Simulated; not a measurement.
**ZrBrN: short molecular dynamics**

Aim: for ZrBrN, run short molecular dynamics at set temperatures.

Method: DFT PBE+D3(BJ), scalar-relativistic, plane waves, PAW.

## Step 1: The system as given

Symmetry: R-3m, No. 166, trigonal system. Conventional cell: a = 3.654 Å, b = 3.654 Å, c = 30.452 Å, α = 90.00°, β = 90.00°, γ = 120.00°. Zr (site symmetry 3m) is surrounded by 4 N at 2.15 to 2.16 Å and 3 Br at 2.89 Å. Around Br (site symmetry 3m) lie 3 Zr at 2.89 Å. N (site symmetry 3m) has 4 Zr at 2.15 to 2.16 Å as nearest neighbours.

Coordinates:

```xyz
6
Lattice="1.8271 1.0549 10.1508 -1.8271 1.0549 10.1508 0.0000 -2.1097 10.1508" Properties=species:S:1:pos:R:3 pbc="T T T"
Zr    0.0000    0.0000   26.6754
Zr    0.0000    0.0000    3.7770
Br    0.0000    0.0000   18.5038
Br    0.0000    0.0000   11.9486
N     0.0000    0.0000   24.5126
N     0.0000    0.0000    5.9399
```

Source of the structure: the Materials Project (structure only).

## Step 2: A first look at the start

input.yaml reads:

```yaml
crystal:
  lattice:
    - [1.8270610019, 1.0548541612, 10.1508053798]
    - [-1.8270610019, 1.0548541612, 10.1508053798]
    - [0.0, -2.1097083225, 10.1508053798]
  atoms:
    - { symbol: Zr, position: [0.87597057, 0.87597057, 0.87597057] }
    - { symbol: Zr, position: [0.12402943, 0.12402943, 0.12402943] }
    - { symbol: Br, position: [0.60762986, 0.60762986, 0.60762986] }
    - { symbol: Br, position: [0.39237014, 0.39237014, 0.39237014] }
    - { symbol: "N", position: [0.80494645, 0.80494645, 0.80494645] }
    - { symbol: "N", position: [0.19505355, 0.19505355, 0.19505355] }
basis:
  ecutwfc: 420
kpoints:
  mp_grid: { grid: [6, 6, 6] }
hamiltonian:
  xc: pbe
  dispersion: d3bj
scf:
  occupations: { method: gaussian, width: 0.1 }
output:
  forces: true
  stress: true
  eigenvalues: true
```

The run is started by

```
$ dft run input.yaml --threads 4 --pin off --max-ram 5120MiB --backend cpu --events-out ev --progress --plain --runs-dir out
```

Standard output, cut to the lines that bear on the results:

```text
[...]
SCF converged after 7 iterations
Free energy (F): -14713.775781 eV
[...]
E sigma→0 (E₀):  -14713.775781 eV
Fermi energy:    8.560739 eV
[...]
--- Forces (eV/Å), atoms counted from 1 ---
  atom   1  Zr     0.00000000     0.00000000    -0.10117245
  atom   2  Zr     0.00000000    -0.00000000     0.10117245
  atom   3  Br     0.00000000    -0.00000000     0.02448309
  atom   4  Br     0.00000000     0.00000000    -0.02448309
  atom   5  N      0.00000000     0.00000000    -0.03679031
  atom   6  N      0.00000000    -0.00000000     0.03679031
[...]
--- Stress (GPa, compression-positive) ---
       -1.629541       0.000000      -0.000000
        0.000000      -1.629541      -0.000000
        0.000000      -0.000000      -1.220377
  P = ⅓ Tr σ = -1.4932 GPa (-14.932 kbar)
--- Band table (eV; the first three rows and the last of 32) ---
[...]
```

Run time: 2 s. Hardware: 4 threads of Intel Xeon 6975P-C (Granite Rapids), shared host; peak memory 0.51 GiB.

The cell is taken as given, not relaxed at this level.

## Step 3: Reference: the perfect supercell

input.yaml reads:

```yaml
crystal:
  lattice:
    - [0.0, -6.3291249675, 0.0]
    - [5.4811830056, -3.1645624838, 0.0]
    - [0.0, -2.1097083225, 10.1508053798]
  atoms:
    - { symbol: Zr, position: [0.7906960967, 0.6666666667, 0.62791171] }
    - { symbol: Zr, position: [0.4573627633, 0.3333333333, 0.62791171] }
    - { symbol: Zr, position: [0.12402943, 1.0, 0.62791171] }
    - { symbol: Zr, position: [0.5426372367, 0.6666666667, 0.37208829] }
    - { symbol: Zr, position: [0.2093039033, 0.3333333333, 0.37208829] }
    - { symbol: Zr, position: [0.87597057, 0.0, 0.37208829] }
    - { symbol: Br, position: [0.0590368067, 0.6666666667, 0.82288958] }
    - { symbol: Br, position: [0.7257034733, 0.3333333333, 0.82288958] }
    - { symbol: Br, position: [0.39237014, 0.0, 0.82288958] }
    - { symbol: Br, position: [0.2742965267, 0.6666666667, 0.17711042] }
    - { symbol: Br, position: [0.9409631933, 0.3333333333, 0.17711042] }
    - { symbol: Br, position: [0.60762986, 0.0, 0.17711042] }
    - { symbol: "N", position: [0.8617202167, 0.6666666667, 0.41483935] }
    - { symbol: "N", position: [0.5283868833, 0.3333333333, 0.41483935] }
    - { symbol: "N", position: [0.19505355, 0.0, 0.41483935] }
    - { symbol: "N", position: [0.4716131167, 0.6666666667, 0.58516065] }
    - { symbol: "N", position: [0.1382797833, 0.3333333333, 0.58516065] }
    - { symbol: "N", position: [0.80494645, 1.0, 0.58516065] }
  symmetry: { detect: false }
basis:
  ecutwfc: 420
kpoints:
  mp_grid: { grid: [2, 2, 1], shift: [0.5, 0.5, 0.0] }
hamiltonian:
  xc: pbe
  dispersion: d3bj
scf:
  occupations: { method: gaussian, width: 0.1 }
output:
  forces: true
  stress: true
  eigenvalues: true
```

The run is started by

```
$ dft run input.yaml --threads 4 --pin off --max-ram 5120MiB --backend cpu --events-out ev --progress --plain --runs-dir out
```

Standard output, cut to the lines that bear on the results:

```text
Warning: RAYON_NUM_THREADS=4 ignored (pool sized by the plan → 4); use --threads N
[...]
Pseudopotentials: kind: paw
Pseudopotential: Zr, paw, valence charge 12, recommended cutoff 420 eV (normal), Zr.paw
Pseudopotential: Br, paw, valence charge 7, recommended cutoff 420 eV (normal), Br.paw
Pseudopotential: N, paw, valence charge 5, recommended cutoff 420 eV (normal), N.paw
Functional definition: PBE
[...]
Crystal: 18 atoms, lattice volume = 352.143 Å³
Basis set: ecut = 420 eV, 6885 PW (Γ), exchange–correlation on 90×90×144 points (8 copies of the dense FFT grid, shifted against one another)
Bands: 90, of which v1, the nominal top of the filled ones, is band 72 counted from 1 (71 counted from 0)
Symmetry: 1 space group operations
k-points: 2 of 4 (time reversal used)
[...]
SCF iter   1: F=—  HF=-44141.340551 eV  |F-HF|=—  |Δ(HF+E_count)|=         —  Δρ=3.07e-3  dr2=2.23e-2  ethr=1.77e-3  ⟨swp⟩=7.0  Hψ=806  notcnv=0
[...]
SCF iter   9: F=-44141.349532 eV  HF=-44141.349532 eV  |F-HF|=3.51e-9  |Δ(HF+E_count)|=   6.69e-9  Δρ=1.68e-6  dr2=1.44e-8  ethr=6.94e-11  ⟨swp⟩=10.5  Hψ=636  notcnv=0
[...]
SCF converged after 9 iterations
Free energy (F): -44141.349532 eV
[...]
E sigma→0 (E₀):  -44141.349532 eV
Fermi energy:    8.722024 eV
[...]
--- Forces (eV/Å), atoms counted from 1 ---
  atom   1  Zr     0.02997718     0.00680726    -0.08708665
  atom   2  Zr     0.02991501     0.00682103    -0.08703392
  atom   3  Zr     0.02996015     0.00686551    -0.08703513
  atom   4  Zr    -0.02995113    -0.00688851     0.08703087
  atom   5  Zr    -0.02990160    -0.00680141     0.08703943
  atom   6  Zr    -0.03000005    -0.00680192     0.08706578
  atom   7  Br    -0.00342988     0.02763504     0.01950219
  atom   8  Br    -0.00342852     0.02763473     0.01950250
[...]
--- Stress (GPa, compression-positive) ---
       -1.708890       0.033624       0.058659
        0.033624      -1.685052      -0.067803
        0.058659      -0.067803      -1.256762
  P = ⅓ Tr σ = -1.5502 GPa (-15.502 kbar)
--- Band table (eV) ---
[...]
```

Wall time 3.1 s (4 threads of Intel Xeon 6975P-C (Granite Rapids), shared host); peak memory 0.68 GiB.

## Step 4: A trajectory at 2600 K

37 steps of 4 fs with a Nosé–Hoover thermostat, velocities drawn for 2600 K, at 1.10 times the reference volume.

input.yaml: that of step 3 with these lines changed.

```diff
@@ -2,5 +2,5 @@
   lattice:
-    - [0.0, -6.3291249675, 0.0]
-    - [5.4811830056, -3.1645624838, 0.0]
-    - [0.0, -2.1097083225, 10.1508053798]
+    - [0.0, -6.5334298522, 0.0]
+    - [5.6581162259, -3.2667149261, 0.0]
+    - [0.0, -2.1778099508, 10.4784745494]
   atoms:
@@ -24,3 +24,2 @@
     - { symbol: "N", position: [0.80494645, 1.0, 0.58516065] }
-  symmetry: { detect: false }
 basis:
@@ -33,3 +32,5 @@
 scf:
-  occupations: { method: gaussian, width: 0.1 }
+  occupations: { method: fermi_dirac, width: 0.2241 }
+  lower_state_search: "off"
+  convergence: { dr2_threshold: 1.0e-07 }
 output:
@@ -37,2 +38,8 @@
   stress: true
-  eigenvalues: true
+md:
+  timestep: 4.0
+  n_steps: 37
+  ensemble: nvt_nose_hoover
+  temperature: 2600.0
+  initial_velocities: maxwell_boltzmann
+  seed: 68434
```

The run is started by

```
$ dft run input.yaml --threads 4 --pin off --max-ram 5120MiB --backend cpu --events-out ev --progress --plain --runs-dir out
```

Standard output, cut to the lines that bear on the results:

```text
Warning: md: disabling space-group detection — thermal motion breaks the input geometry's symmetry, so no spatial operation reduces the k-mesh or symmetrises the density; time reversal is kept, so that k and −k are solved as one point where they differ and the mesh holds both, and exact [...]
Warning: output.stress: scf.convergence.dr2_threshold = 1e-7 eV (the SCF's general default) is looser than the 1.8e-9 eV advised for a printed stress (1e-10 eV for each atom of the cell: 18). What an SCF threshold leaves in a stress goes as its square root, and in the free energy as the [...]
Warning: RAYON_NUM_THREADS=4 ignored (pool sized by the plan → 4); use --threads N
band count auto-derived: 97 (N_el = 144.0; filled up to band 72; 90 by the electrons, moments and atoms)
[...]
[... 5 set-up lines as earlier in the session ...]
[...]
Crystal: 18 atoms, lattice volume = 387.357 Å³
Basis set: ecut = 420 eV, 7503 PW (Γ), exchange–correlation on 90×90×144 points (8 copies of the dense FFT grid, shifted against one another)
Bands: 97, of which v1, the nominal top of the filled ones, is band 72 counted from 1 (71 counted from 0)
[... 1 set-up line as earlier in the session ...]
k-points: 2 of 4 (time reversal used)
[...]
SCF iter   1: F=—  HF=-44139.961484 eV  |F-HF|=—  |Δ(HF+E_count)|=         —  Δρ=3.46e-3  dr2=5.61e-2  ethr=1.77e-3  ⟨swp⟩=6.0  Hψ=820  notcnv=0
[...]
md step     0: t =     0.00 fs  T =  2600.0 K  F+E_penalty+E_count = -44139.96279169 eV  E_kin = 5.713292 eV  conserved = -44134.24949974 eV  P_inst = -8.6971 GPa  (9 SCF iters)
[...]
md step     1: t =     4.00 fs  T =  2509.4 K  F+E_penalty+E_count = -44139.75682404 eV  E_kin = 5.514114 eV  conserved = -44134.24278701 eV  P_inst = -8.4500 GPa  (9 SCF iters, 5 dispersion substeps)
[...]
SCF iter   6: F=—  HF=-44139.217253 eV  |F-HF|=—  |Δ(HF+E_count)|=   5.34e-7  Δρ=8.27e-5  dr2=3.28e-5  ethr=4.98e-8  ⟨swp⟩=2.0  Hψ=278  notcnv=0
```

## Step 5: More of the same log: dynamics (nvt_nose_hoover) at 2600 K, volume x 1.1

Output, continued, cut to the lines that bear on the results:

```text
SCF iter   7: F=—  HF=-44139.217250 eV  |F-HF|=—  |Δ(HF+E_count)|=   2.79e-6  Δρ=2.50e-5  dr2=3.34e-6  ethr=2.28e-8  ⟨swp⟩=2.0  Hψ=278  notcnv=0
[...]
md step     2: t =     8.00 fs  T =  2270.9 K  F+E_penalty+E_count = -44139.21725191 eV  E_kin = 4.990229 eV  conserved = -44134.22786242 eV  P_inst = -7.8396 GPa  (9 SCF iters, 5 dispersion substeps)
[...]
md step    11: t =    44.00 fs  T =   954.1 K  F+E_penalty+E_count = -44136.17303653 eV  E_kin = 2.096518 eV  conserved = -44134.21589032 eV  P_inst = -2.7314 GPa  (7 SCF iters, 5 dispersion substeps)
[...]
md step    20: t =    80.00 fs  T =  1240.2 K  F+E_penalty+E_count = -44136.43667630 eV  E_kin = 2.725333 eV  conserved = -44134.22351845 eV  P_inst = -2.1224 GPa  (10 SCF iters, 5 dispersion substeps)
[...]
E sigma→0 (E₀):  -44137.205492 eV
Entropy (-TS):   -0.088888 eV (-4.938 meV/atom)
Fermi energy:    7.284253 eV
[...]
--- Forces (eV/Å), atoms counted from 1 ---
  atom   1  Zr     2.31938885     0.50736007    -0.15932161
  atom   2  Zr    -1.11177683     0.75560596     1.47585769
  atom   3  Zr     1.63882140    -0.61669534     4.56169181
  atom   4  Zr    -0.00014668     0.52995856    -3.54758535
  atom   5  Zr     0.51808089    -1.91465407    -1.97695653
  atom   6  Zr     0.91813549    -1.86754371     1.08563122
  atom   7  Br     1.38224926    -1.25812940     1.28463335
  atom   8  Br    -0.67790133     0.62071825     0.02348338
[...]
--- Stress (GPa, compression-positive) ---
       -0.940299      -0.235587       1.159790
       -0.235587      -1.077342      -0.843417
        1.159790      -0.843417       7.713027
  P = ⅓ Tr σ = 1.8985 GPa (18.985 kbar)
--- MD trajectory: 37 steps, t = 0.0 → 148.0 fs ---
  final state: T = 2320.7 K   F+E_penalty+E_count = -44137.24993642 eV   E_kin = 5.099623 eV
  conserved energy: peak-to-peak 4.967e-2 eV (2.759e-3 eV/atom) over 148.0 fs
```

It took 81 s on 4 threads of Intel Xeon 6975P-C (Granite Rapids), shared host; peak memory 0.82 GiB.

## Step 6: Traces and frames

One row in 2; energies are changes from the first frame, and the pressure holds the kinetic part:

| time (fs) | T (K) | potential (meV/atom) | conserved (meV/atom) | pressure (GPa) |
| --- | --- | --- | --- | --- |
| 0.0 | 2600 | 0.0 | 0.00 | -8.7 |
| 8.0 | 2271 | 41.4 | 1.20 | -7.8 |
| 16.0 | 1771 | 104.2 | 2.48 | -6.3 |
| 24.0 | 1622 | 122.5 | 1.39 | -5.3 |
| 32.0 | 1458 | 144.1 | 1.01 | -4.4 |
| 40.0 | 1104 | 190.8 | 1.78 | -3.2 |
| 48.0 | 848 | 224.6 | 1.53 | -2.3 |
| 56.0 | 662 | 250.9 | 1.99 | -1.6 |
| 64.0 | 650 | 255.8 | 2.03 | -1.3 |
| 72.0 | 867 | 234.3 | 1.99 | -1.6 |
| 80.0 | 1240 | 195.9 | 1.44 | -2.1 |
| 88.0 | 1508 | 173.8 | 1.37 | -2.3 |
| 96.0 | 1568 | 178.9 | 2.40 | -1.8 |
| 104.0 | 1816 | 160.3 | 2.68 | -1.4 |
| 112.0 | 2357 | 105.4 | 1.60 | -1.3 |
| 120.0 | 2687 | 76.6 | 0.72 | -0.9 |
| 128.0 | 2530 | 108.0 | 2.75 | 0.4 |
| 136.0 | 2578 | 108.4 | 1.12 | 1.6 |
| 144.0 | 2464 | 129.7 | 1.77 | 2.8 |

Frames as positions (Å) and forces (eV/Å):

```xyz
18
Lattice="0.000 -6.533 0.000 5.658 -3.267 0.000 0.000 -2.178 10.478" Properties=species:S:1:pos:R:3:forces:R:3 pbc="T T T" time_fs=100.0 T_K=1644
Zr    3.713   -8.640    6.373   -1.314    0.255    0.879
Zr    1.897   -5.443    6.607    0.755    0.998   -0.808
Zr    5.650   -5.356    6.602   -0.895   -2.046   -1.298
Zr    3.743   -6.517    3.837    0.406   -1.104    2.012
Zr    1.878   -3.255    3.862   -0.625    0.028    2.368
Zr    0.199   -6.622    4.053   -0.918    0.276   -0.482
Br    4.000   -4.076    8.372   -1.442   -0.569    0.900
Br    1.574   -7.704    8.630    0.904    0.709   -0.296
Br    0.018   -4.266    8.366   -0.081   -0.407    0.494
Br    3.958   -4.222    2.431   -0.421   -0.660   -2.700
Br    1.974   -7.887    1.606   -0.477    0.382    1.079
Br   -0.226   -4.616    2.123    1.279    0.416   -0.724
N     3.602   -8.650    4.354    0.086    0.535   -0.634
N     2.122   -5.400    4.471   -3.086   -0.238   -0.596
N    -0.162   -2.403    4.434    2.086    1.559   -0.399
N     3.643   -6.509    6.255    0.324    0.018   -0.015
N     1.798   -3.168    6.076    0.569   -0.552    0.018
N     5.392   -9.853    5.969    2.850    0.400    0.202
18
Lattice="0.000 -6.533 0.000 5.658 -3.267 0.000 0.000 -2.178 10.478" Properties=species:S:1:pos:R:3:forces:R:3 pbc="T T T" time_fs=148.0 T_K=2321
Zr    3.693   -8.764    6.614    2.319    0.507   -0.159
Zr    1.960   -5.543    6.346   -1.112    0.756    1.476
Zr    5.608   -5.353    6.326    1.639   -0.617    4.562
Zr    3.840   -6.640    4.054    0.000    0.530   -3.548
Zr    1.962   -3.069    4.115    0.518   -1.915   -1.977
Zr    0.016   -6.414    3.901    0.918   -1.868    1.086
Br    3.274   -4.139    8.365    1.382   -1.258    1.285
Br    2.145   -7.550    8.445   -0.678    0.621    0.023
Br   -0.022   -4.333    8.369   -0.103    0.070   -0.021
Br    3.705   -4.654    2.123    0.586    0.980   -0.285
Br    1.809   -7.869    1.946    0.440    0.648    0.007
Br    0.166   -4.305    2.262   -0.304    0.068   -0.960
N     3.926   -8.758    4.481   -1.341    0.690   -0.530
N     2.003   -5.579    4.303   -1.424    0.119    0.938
N     0.219   -2.018    4.461   -0.730   -0.081   -3.223
N     3.923   -6.436    5.926   -1.552   -0.567    3.069
N     1.958   -3.210    6.113   -0.968   -0.701   -0.561
N     5.624   -9.874    6.241    0.408    2.018   -1.182
```

Pair distribution functions g(r) over the second half, up to half the cell's height:

| r (Å) | N-Zr | N-N | Br-Zr |
| --- | --- | --- | --- |
| 1.75 | 0.0 | 0.0 | 0.0 |
| 1.85 | 0.7 | 0.0 | 0.0 |
| 1.95 | 2.1 | 0.0 | 0.0 |
| 2.05 | 8.8 | 0.0 | 0.0 |
| 2.15 | 14.1 | 0.0 | 0.0 |
| 2.25 | 8.6 | 0.0 | 0.0 |
| 2.35 | 5.4 | 0.0 | 0.0 |
| 2.45 | 1.9 | 0.0 | 0.0 |
| 2.55 | 0.8 | 0.8 | 0.2 |
| 2.65 | 0.2 | 4.6 | 2.9 |

## Step 7: Summary of results

```
                                                 quantity                        value
               mean temperature, second half (2600 K run)         2058 K, spread 536 K
                  mean pressure, second half (2600 K run)                     -0.5 GPa
mean potential energy above the perfect cell (2600 K run)                 217 meV/atom
       mean square move, first to last frame (2600 K run)  Br 0.16, N 0.04, Zr 0.05 Å²
      largest change of the conserved energy (2600 K run)                2.76 meV/atom
```

In words: Over the second half of the 2600 K run the temperature averages 2058 K, with a standard deviation of 536 K. The conserved energy moves by 2.76 meV/atom, 0.8 % of the kinetic energy at the starting temperature, which is small. Among the stored frames no atom gets farther than 0.6 Å from its first place (drift of the whole removed), against a shortest distance of 2.22 Å, so within this short run the atoms stay near their sites. The time step is on the long side for these atoms. The trajectories are far too short for converged averages.
